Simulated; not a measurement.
SrSi (Immm): electronic heat capacity and spin susceptibility from the density of states

Theory: DFT PBE, scalar-relativistic, plane waves, PAW.

Settings: cutoff 420 eV, Γ-centred mesh 8×8×8 on the computed 20-atom cell, Gaussian smearing of 0.10 eV; no spin polarisation.

Relaxed cell: Immm, a = 4.808 Å, b = 12.922 Å, c = 18.061 Å, α = 90.00°, β = 90.00°, γ = 90.00°, 20 atoms in the primitive cell. Whether it is the stable form of this composition wasn't checked.

The density of states at the Fermi level is 7.122 states/eV in the cell of 20 atoms (10 formula units; both spins, tetrahedra on a 12×12×12 mesh).

Task: What Sommerfeld coefficient and Pauli susceptibility does this give?

Result: Per formula unit N(E_F) = 0.712 states/eV. γ = (π²/3) k_B² N(E_F) N_A = 2.357 mJ/(mol K²) per state/eV, so γ = 1.7 mJ/(mol K²), a mole of formula units. χ_P = μ_B² N(E_F) N_A = 3.23×10⁻⁵ emu/mol per state/eV gives 2.3×10⁻⁵ emu/mol. This is the bare band result: a measured γ of the same phase is as a rule larger by a factor 1 + λ from phonons and spin fluctuations, the spin part of χ is larger by the Stoner factor, and a measured χ also holds orbital and core terms. N(E_F) at one energy is sensitive to the mesh where the density of states has sharp peaks.

Cost: 1 run of about 77 core-minutes, on Arm Neoverse N1 (shared hosts).